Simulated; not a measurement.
## TlPd3: what symmetry allows forces and stress to be

```xyz
4
Lattice="4.0168 -0.0810 0.0014 -0.0810 4.0168 0.0014 0.0014 0.0014 3.9280" Properties=species:S:1:pos:R:3 pbc="T T T"
Tl    0.0190   -0.0190    0.0000
Pd    1.9763    1.9595    0.0014
Pd    2.0493    0.0278    1.9489
Pd   -0.1073    1.9689    1.9805
```

Method: DFT PBE, scalar-relativistic, plane waves, PAW.

Cutoff 420 eV; k points 10×10×10 on the computed 4-atom cell (Γ-centred); Gaussian smearing, width 0.10 eV; no spin polarisation.

This distorted cell has space group C2, with 2 operations.

Without a calculation: in which directions can each atom feel a force?

A force must be left unchanged by every operation that keeps its atom in place, so it lies in the space that those operations leave fixed. Atoms that the group maps onto each other feel forces of one size.
```tsv
atom	site symmetry	operations at the site	equivalent to atom	allowed force (Cartesian)
Tl1	2	2	1	along (0.71, -0.71, 0.00)
Pd2	2	2	2	along (0.71, -0.71, 0.00)
Pd3	1	1	3	any direction
Pd4	1	1	3	any direction
```

That leaves 5 independent force components of 12, tied by 1 condition that the forces sum to zero, so 4 remain. A relaxation in this cell that keeps the symmetry moves the atoms in these directions alone.

And the stress tensor?

It must be invariant under the point group, which leaves 4 independent components: xx = yy, yz = xz.

Do the computed values obey this?

Yes. Forces (eV/Å):
```
Tl1  0.181 -0.181  0.000
Pd2 -0.364  0.364  0.000
Pd3 -0.701 -0.884  0.122
Pd4  0.884  0.701 -0.122
```

Stress (GPa, compression positive, xx yy zz yz xz xy): 13.18 13.18 12.95 -0.08 -0.08 3.43. The program imposes the same operations on density, forces and stress, so this confirms the analysis and is no independent test of the calculation.

Spin–orbit coupling is left out, which can shift energies with elements as heavy as these.

Timing: the PBE single point behind this (4 atoms in its input) needed 27 s (wall time) on one thread (processor not recorded). The command was `dft run input.yaml --threads 1 --pin off --max-ram 1331MiB --backend cpu --events-out ev --progress --plain --runs-dir out`. The program was a development build.
